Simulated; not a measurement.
input.yaml

```yaml
crystal:
  lattice:
    - [0.0575695, 2.381738, 2.5215635]
    - [2.507062, 0.01064575, 2.56848725]
    - [2.5226305, 2.44423025, -0.00492275]
  atoms:
    - { symbol: Be, position: [-0.0451958763, 0.0845814433, -0.0378020619] }
    - { symbol: S, position: [0.7951958763, 0.6654185567, 0.7878020619] }
basis:
  ecutwfc: 420
kpoints:
  mp_grid: { grid: [8, 8, 8] }
hamiltonian:
  xc: pbe
scf:
  occupations: { method: gaussian, width: 0.02 }
output:
  forces: true
  stress: true
  eigenvalues: true
```

Run as
```bash
dft run input.yaml --threads 1 --pin off --max-ram 1331MiB --backend cpu --events-out ev --progress --plain --runs-dir out
```

Method: DFT PBE, scalar-relativistic, plane waves, PAW.

From the run's log, abridged:

```
Pseudopotentials: kind: paw
Pseudopotential: Be, paw, valence charge 2, recommended cutoff 420 eV (normal)
Pseudopotential: S, paw, valence charge 6, recommended cutoff 420 eV (normal)
Functional definition: PBE
Crystal: 2 atoms, lattice volume = 30.484 Å³
Basis set: ecut = 420 eV, 587 PW (Γ), exchange–correlation on 48×48×48 points (8 copies of the dense FFT grid, shifted against one another)
Bands: 8, of which v1, the nominal top of the filled ones, is band 4 counted from 1 (3 counted from 0)
Symmetry: 1 space group operations
Space group: P1 (ITA 1), of the structure as read, at distance tolerance 3.1e-5 Å
k-points: 260 of 512 (time reversal used)
Initial density: superposition of atomic densities (neutral atoms: chi_scale 0, normalization atom), corrected by the library's trained network
Initial wavefunctions: pseudopotential atomic-orbital guess
Functional: x = pbe(κ = 0.804, μ = 0.21951497), c = pbe(β = 0.06672455)
SCF iter   1: F=—  HF=-995.510903 eV  |F-HF|=—  |Δ(HF+E_count)|=         —  Δρ=1.26e-3  dr2=3.14e-4  ethr=1.77e-3  ⟨swp⟩=5.9  Hψ=18335  notcnv=0
SCF iter   2: F=—  HF=-995.508727 eV  |F-HF|=—  |Δ(HF+E_count)|=   2.18e-3  Δρ=8.41e-4  dr2=1.41e-4  ethr=3.92e-6  ⟨swp⟩=2.2  Hψ=5977  notcnv=0
SCF iter   3: F=—  HF=-995.508426 eV  |F-HF|=—  |Δ(HF+E_count)|=   3.01e-4  Δρ=2.79e-4  dr2=1.19e-5  ethr=1.77e-6  ⟨swp⟩=2.1  Hψ=2890  notcnv=0
SCF iter   4: F=—  HF=-995.508373 eV  |F-HF|=—  |Δ(HF+E_count)|=   5.21e-5  Δρ=8.37e-5  dr2=1.65e-6  ethr=1.48e-7  ⟨swp⟩=2.0  Hψ=2988  notcnv=0
SCF iter   5: F=—  HF=-995.508373 eV  |F-HF|=—  |Δ(HF+E_count)|=   7.41e-7  Δρ=4.34e-5  dr2=6.22e-7  ethr=2.06e-8  ⟨swp⟩=2.3  Hψ=3018  notcnv=0
SCF iter   6: F=-995.508373 eV  HF=-995.508373 eV  |F-HF|=4.18e-8  |Δ(HF+E_count)|=   1.43e-7  Δρ=1.44e-5  dr2=6.43e-8  ethr=1.25e-9  ⟨swp⟩=3.1  Hψ=8121  notcnv=0
SCF 1 converged in 6 iterations: F = -995.508373 eV  dr2 = 6.43e-8
SCF converged after 6 iterations
Free energy (F): -995.508373 eV
Harris-Foulkes:  -995.508373 eV  (|F-HF|=4.18e-8)
Internal energy: -995.508373 eV  (E = F + TS)
E sigma→0 (E₀):  -995.508373 eV
Fermi energy:    6.171394 eV
--- Per-component energies (eV) ---
  E_band       = -3.276721
  E_kinetic    = 129.287630
  E_local      = -131.159500  (includes V_loc(G=0)·N_el)
  E_nonlocal   = 33.712039
  E_hartree    = 40.118242
  E_xc         = -117.299583
  E_vxc        = -108.732231  (∫ρ·V_xc dr)
  E_paw        = -660.168230  (= ΣΔE_a)
  E_vpaw       = -6.621196  (= ΣTr[D̂ρ^β])
  E_aug_tail   = 0.000001  (compensation charges beyond the density's cutoff)
  E_ewald      = -289.998971
  E_smearing   =  0.000000  (= −TS)
--- Forces (eV/Å), atoms counted from 1 ---
  atom   1  Be    -4.48418208     4.13367307    -4.54255621
  atom   2  S      4.48418742    -4.13366980     4.54257655
--- Stress (GPa, compression-positive) ---
       12.990932     -13.950993      16.647617
      -13.950983       8.427822     -13.733659
       16.647629     -13.733670      14.716027
  P = ⅓ Tr σ = 12.0449 GPa (120.449 kbar)
--- Band table (eV; the first three rows and the last of 260) ---
  k-point 0: bands = ["-8.7737", "2.5789", "5.0176", "5.2752", "9.3860", "9.7638", "10.4118", "12.3394"]
  k-point 1: bands = ["-8.6250", "2.3804", "3.9846", "5.1530", "9.5818", "10.1855", "10.7801", "12.7377"]
  k-point 2: bands = ["-8.2231", "1.4358", "2.7741", "4.9624", "9.4112", "10.0076", "12.4840", "13.4268"]
  k-point 259: bands = ["-7.5073", "-0.7540", "2.9583", "4.5919", "8.8332", "9.3241", "13.6370", "15.0329"]
```

Self-consistency was reached.

Timing: the PBE single point behind this (2 atoms in its input) took 19 s on one thread (processor not recorded). The program was a development build.
